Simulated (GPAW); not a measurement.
Wanted: an ASE script for a GPAW 26.7.0 run.

```
Task                : single point
Functional          : PBE
Potentials or basis : GPAW PAW data sets (gpaw-data 1.2.1)
Cutoff              : 600 eV
Basis               : pw
k mesh              : 9 × 9 × 9
Occupations         : fermi-dirac, width 0.05 eV
Spin                : collinear spin, ferromagnetic start
Starting moments    : [0.0, 1.0] μB
Maxiter             : 150
```

The structure of ZnNi lies in ZnNi.xyz:

```xyz
2
Lattice="2.9083000000 0.0000000000 0.0000000000 0.0000000000 2.9083000000 0.0000000000 0.0000000000 0.0000000000 2.9083000000" Properties=species:S:1:pos:R:3 pbc="T T T"
Zn     1.4765700847      1.5078401263      1.4558019144
Ni     0.0491299119      0.0139365736     -0.0283966412
```

The cell isn't the ideal one: atoms moved at random, drawn with an rms of 0.05 Å.

These files were run (other wordings do the same):

run.py

```python
from ase.dft.bandgap import bandgap
from ase.io import read, write
from ase.units import GPa
from gpaw import GPAW, PW

atoms = read('ZnNi.xyz')
atoms.set_initial_magnetic_moments([0.0, 1.0])

calc = GPAW(mode=PW(600),
            xc='PBE',
            kpts={'size': (9, 9, 9), 'gamma': True},
            occupations={'name': 'fermi-dirac', 'width': 0.05},
            nbands=25,
            convergence={'density': 1e-05, 'energy': 1e-05},
            maxiter=150,
            txt='gpaw.txt')
atoms.calc = calc
energy = atoms.get_potential_energy()
forces = atoms.get_forces()
stress = atoms.get_stress()
calc.write('gs.gpw')
write('result.traj', atoms)
print(f'Energy: {energy:.6f} eV')
print('Forces (eV/A):')
print(forces.round(4))
print('Stress (GPa):', (stress / GPa).round(3))
print('Moments:', calc.get_magnetic_moments().round(3))
print('Fermi level:', round(calc.get_fermi_level(), 4), 'eV')
print(f'Gap: {bandgap(calc)[0]:.4f} eV, direct: {bandgap(calc, direct=True)[0]:.4f} eV')
```

Potentials or basis: GPAW PAW data sets (gpaw-data 1.2.1), pw.

Run with:

```sh
$ OMP_NUM_THREADS=1 python run.py
```

It gave:

- Pressure: -2.0 GPa
- Largest force: 0.339 eV/Å
- Band gap on the k mesh: none (metal or under the smearing width)
- Net moment: 0.08 μB per cell
- Site moments: Zn +0.00; Ni +0.08 μB

Caveat: the stock nickel data set gives pressures a few GPa off other programs.

Run time: 6.5 min on 1 thread of Arm Neoverse V2, with other jobs on the host, peak memory 0.46 GiB.
